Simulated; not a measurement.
# NiCl₂ (R-3m)

Computed with an electronic-structure code (plane waves, PAW): PBE+U, U = 5.0 eV, J = 0.7 eV (Liechtenstein form) on Ni d, fully localised double counting, collinear spin, scalar-relativistic, 420 eV, PAW set soft_2, 6×6×6 mesh, Gaussian smearing of 0.05 eV.

```
Ni Cl
1.0
     1.74150    1.00546    5.80000
    -1.74150    1.00546    5.80000
     0.00000   -2.01091    5.80000
Ni Cl
1 2
Cartesian
  0.0000 0.0000 0.0000
  0.0000 0.0000 4.4387
  0.0000 0.0000 12.9613
```

The structure is that of a cell as deposited in COD, unrelaxed.

Cell and atoms stay fixed. Atoms count from 1 in the text and from 0 in parts of the program's output.

Two runs on this cell converged from different starts. The ends of their outputs, energies left out (λ are the eigenvalues of a shell's occupation matrix):

Run A:

```
Magnetization: 2.0000 μB (17.0000 up, 15.0000 down)
Absolute magnetization: 2.0159 μB (∫|ρ↑−ρ↓|, with the PAW one-centre terms)
Per-site moments (μB) at R_I (Å): [(1.74434, 1.00169), (0.08312, 1.00169), (0.08312, 1.00169)]
Fermi energy:    5.722234 eV
--- Forces (eV/Å), atoms counted from 1 ---
  atom   1  Ni     0.00000000     0.00000000     0.00000000
  atom   2  Cl    -0.45118621     0.26043148    -0.35891800
  atom   3  Cl     0.45118621    -0.26043148     0.35891800
--- Stress (GPa, compression-positive) ---
        4.803078       2.235571       3.238779
        2.235605       7.384818      -1.869946
        3.238758      -1.870173       4.758986
  P = ⅓ Tr σ = 5.6490 GPa (56.490 kbar)
--- Löwdin populations: 3 sites ---
  site symbol       q [e]    m [muB]
     0     Ni     16.8209     1.7595
     1     Cl      7.4998     0.1191
     2     Cl      7.4998     0.1191
--- Occupation matrices: 1 shell (run DFT+U table (all-electron-ortho-atomic); ε = 9.36e-3) ---
  Ni0 d_3D up     Tr n = 4.9908  λ = 0.997 0.998 0.998 0.998 0.999
  Ni0 d_3D dn     Tr n = 3.2325  λ = 0.032 0.211 0.996 0.997 0.997
```

Run B:

```
Magnetization: 2.0000 μB (17.0000 up, 15.0000 down)
Absolute magnetization: 2.0349 μB (∫|ρ↑−ρ↓|, with the PAW one-centre terms)
Per-site moments (μB) at R_I (Å): [(1.65421, 1.00169), (0.13595, 1.00169), (0.13595, 1.00169)]
Fermi energy:    5.860328 eV
--- Forces (eV/Å), atoms counted from 1 ---
  atom   1  Ni     0.00000000     0.00000000     0.00000000
  atom   2  Cl     0.00000000     0.00000000     0.20506211
  atom   3  Cl     0.00000000     0.00000000    -0.20506211
--- Stress (GPa, compression-positive) ---
        1.517066       0.000000       0.000000
        0.000000       1.517066       0.000000
        0.000000       0.000000       0.701230
  P = ⅓ Tr σ = 1.2451 GPa (12.451 kbar)
--- Löwdin populations: 3 sites ---
  site symbol       q [e]    m [muB]
     0     Ni     16.9317     1.6185
     1     Cl      7.4510     0.1916
     2     Cl      7.4510     0.1916
--- Occupation matrices: 1 shell (run DFT+U table (all-electron-ortho-atomic); ε = 6.77e-4) ---
  Ni0 d_3D up     Tr n = 4.9890  λ = 0.998 0.998 0.998 0.998 0.998
  Ni0 d_3D dn     Tr n = 3.3539  λ = 0.183 0.183 0.996 0.996 0.996
```

Problem. Which run lies higher in energy, by how much, and why?

Solution. Run A, by 269.0 meV/atom. Run A has 8 d electrons in filled orbitals, 2 of them unpaired, the high-spin filling, a gap of 1.45 eV and a whole-number cell moment of 2 μB, as a collinear insulator must have; run B has 8 d electrons in filled orbitals, 2 of them unpaired, the high-spin filling, a gap of 2.69 eV and a whole-number cell moment of 2 μB, as a collinear insulator must have. Run A kept 2 symmetry operations, run B 12. Flag on run A: possible saddle point. Both fill the same number of orbitals in each spin, so they differ in which orbitals are filled. The Hubbard term of the energy is 0.46 eV per cell in run B and 0.19 eV in run A. Of the difference of 0.81 eV per cell, the Hubbard term gives -0.26 eV and all other terms 1.07 eV, so the other terms decide the order against the Hubbard term. The other terms are taken on each state's own density, so they aren't the result of a run without U.

With one Ni ion in the cell, Ni moments can't oppose each other.

In the lower state the fixed cell carries a pressure of 1.2 GPa (the cell is smaller than this level of theory would relax to) and forces up to 0.21 eV/Å; relaxing would change energies and could change the order of close states.

Run A started from: random orbitals: pairs of harmonics, high spin, moments Ni1 2.00 μB, occupations held for 12 iterations. Run B started from atoms, default search, moments Ni1 2.00 μB. At this level the cell was started in 11 ways. Run B holds the lowest state found for this cell, which doesn't make it the ground state. U wasn't fitted or computed for this material, so the results show what this U gives and needn't match the real solid. Gaps are Kohn–Sham gaps over the k-mesh alone and may be smaller between its points.

Run times: 11 timed runs behind this (inputs of 3 atoms) needed 5.1 to 70 s of wall time each (median 23 s), on 2 threads of Arm Neoverse V2. Launch command: `dft run input.yaml --threads 2 --pin off --max-ram 3072MiB --backend cpu --events-out ev --progress --plain --runs-dir out`. The hosts were shared, and the program was a development build.
